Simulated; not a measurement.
This script for a comparison of functionals at one structure of GaCuSe2, space group P4/mmm with the program, Python API holds a mistake.

Script `xc_gacuse2.py`:
```python
"""One structure of GaCuSe2 under several functionals."""

import warnings

import dft

warnings.simplefilter("ignore", dft.DeckWarning)

lattice = dft.Lattice.of(
    (3.774416, 0.0, 0.0),
    (0.0, 3.774416, 0.0),
    (0.0, 0.0, 5.265891),
)
sites = [
    ("Ga", (0.5, 0.5, 0.5)),
    ("Cu", (0.0, 0.0, 0.0)),
    ("Se", (0.0, 0.0, 0.5)),
    ("Se", (0.5, 0.5, 0.0)),
]
system = dft.Crystal(lattice=lattice)
for symbol, position in sites:
    system = system.atom(symbol, position)

job = (
    system.calculation()
    .kpoints(4, 4, 3)
    .occupations("Fixed")
    .band_table()
)

rows = []
for value in ["blyp", "pbesol", "lda"]:
    r = job.functional(value).run(threads=1, pin="off").report
    rows.append((value, r["free_energy_ev"] / len(r["lattice"]["sites"]), r["n_iterations"], r["gap_by_band_count_ev"], r["n_kpoints"]))

print("  functional   F/atom (eV)    iterations  gap by band count (eV)      k-points")
for row in rows:
    print(f"{str(row[0]):>12s}  {row[1]:12.5f}  {row[2]:12d}  {row[3]:22.3f}  {row[4]:12d}")
```

```console
$ python xc_gacuse2.py
RunWarning: iter 1: σ=0 fill of 32 bands saw a band overlap (occupied 11.6096 eV > unoccupied 9.1232 eV) — on an unconverged iterate often a transient of an unconverged empty band; one that stands at [...]
RunWarning: a fill by count may have filled part of one level: at k-index 0 the highest filled band, 10.274262 eV, and the lowest empty band, 10.274262 eV, stand 8.882e-15 eV apart, within the [...]
RunWarning: the bands overlap at the fill by count (32 filled at each k-point of a channel): the highest filled level, 11.762295 eV at k-index 5, stands 2.3602 eV over the lowest empty one, 9.402108 [...]
  functional   F/atom (eV)    iterations  gap by band count (eV)      k-points
        blyp   -5346.87266             9                  -2.360            12
      pbesol   -5295.19570             9                  -2.337            12
         lda   -5257.37754             9                  -2.396            12
```
(Warnings from the package without file and line, shortened, repeats left out.)

The script ran to its end, but the result can't be trusted. Why?

The fault: fixed occupations, though the bands overlap at this level of theory. Mended:

```diff
--- before
+++ after
@@ -26,4 +26,3 @@
     .kpoints(4, 4, 3)
-    .occupations("Fixed")
-    .band_table()
+    .occupations("fermi_dirac", width=0.1)
 )
@@ -33,7 +32,7 @@
     r = job.functional(value).run(threads=1, pin="off").report
-    rows.append((value, r["free_energy_ev"] / len(r["lattice"]["sites"]), r["n_iterations"], r["gap_by_band_count_ev"], r["n_kpoints"]))
+    rows.append((value, r["free_energy_ev"] / len(r["lattice"]["sites"]), r["n_iterations"], r["n_kpoints"]))
 
-print("  functional   F/atom (eV)    iterations  gap by band count (eV)      k-points")
+print("  functional   F/atom (eV)    iterations      k-points")
 for row in rows:
-    print(f"{str(row[0]):>12s}  {row[1]:12.5f}  {row[2]:12d}  {row[3]:22.3f}  {row[4]:12d}")
+    print(f"{str(row[0]):>12s}  {row[1]:12.5f}  {row[2]:12d}  {row[3]:12d}")
```

With that change:

```console
$ python xc_gacuse2.py
  functional   F/atom (eV)    iterations      k-points
        blyp   -5346.97952             9            12
      pbesol   -5295.29890             9            12
         lda   -5257.48268             9            12
```

BLYP can be off by several per cent in the lattices of metals, and by several GPa in the pressure at a fixed cell. For a metal this k-point mesh is coarse: on a finer one energies can move by several to tens of meV an atom and pressures by half a GPa or more, differences at one mesh by less. This cell is a computed structure, which may not be the phase found in nature. Total energies of different functionals can't be compared; pressures, moments and gaps at this one structure can. It ran for 5.7 s on 1 thread of Arm Neoverse V2 (shared host), peak memory 0.41 GiB.

(Lines on the test bed's own set-up are left out of the output.)
